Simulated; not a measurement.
## Hf2N: a vibration from a frozen displacement

All numbers below come from an electronic-structure code, DFT PBEsol, scalar-relativistic, plane waves, PAW. The runs took a 420 eV cutoff, a Γ-centred 10×10×14 mesh and Gaussian smearing (0.15 eV). Spin–orbit coupling is left out, which matters for the heavy elements here. No spin polarisation. Energies are free energies at this smearing, counted from the undisturbed cell; pressure is positive in compression.

Zero of the scan (relaxed at this level; it needn't be the usual structure):

```
CELL_PARAMETERS angstrom
5.29554 0.00000 0.00000
0.00000 5.29554 0.00000
0.00000 0.00000 3.22745
ATOMIC_POSITIONS crystal
Hf 0.29546 0.29546 0.00000
Hf 0.70454 0.70454 0.00000
Hf 0.79546 0.20454 0.50000
Hf 0.20454 0.79546 0.50000
N 0.00000 0.00000 0.00000
N 0.50000 0.50000 0.50000
```

Every Hf atom is moved by x along the Cartesian unit vector (-0.707, -0.707, 0.000); the cell and all other atoms stay fixed. The cell's volume is 90.51 Å³; the moved atoms weigh 713.960 u together and the others 28.014 u.

| x (Å) | ΔE (meV/cell) | total force on the moved atoms along the move (eV/Å) | pressure (GPa) |
| --- | --- | --- | --- |
| -0.1000 | 128.27 | 2.5815 | 0.6877 |
| -0.0500 | 31.92 | 1.2787 | 0.1658 |
| 0.0000 | 0.00 | 0.0000 | -0.0073 |
| 0.0750 | 71.96 | -1.9253 | 0.3828 |

What frequency belongs to this motion?

The force constant is k = −dF/dx = 25.613 eV/Å², from the parabola through x = -0.0500, 0 and 0.0750. In every cell the moved atoms swing against the rest, so the mass is μ = m₁m₂/(m₁ + m₂) = 26.956 u, and ν̃ = 521.5 cm⁻¹ × √(|k|/μ) = 508 cm⁻¹. The pattern needn't be a normal mode: ν̃² is then a weighted mean of the squared nonzero frequencies at the zone centre of this cell, so it lies between the lowest and the highest of them.

How far does the harmonic law reach?

At x = -0.100 Å, kx²/2 = 128.07 meV against the computed 128.27 meV (+0.2 %): the well is still close to harmonic there.

In a metal these slopes depend on the k mesh and the smearing.

Timing: 4 of the runs behind this (PBEsol single point; inputs of 6 atoms) took 22 to 62 s of wall time each, on 1 to 2 threads of AMD EPYC 9R45 (Zen 5) or Intel Xeon Platinum 8488C (Sapphire Rapids). Launch command of the longest: `dft run input.yaml --threads 1 --pin off --max-ram 2560MiB --backend cpu --events-out ev --progress --plain --runs-dir out`. The hosts were shared, so the times are rough. The program was a development build.
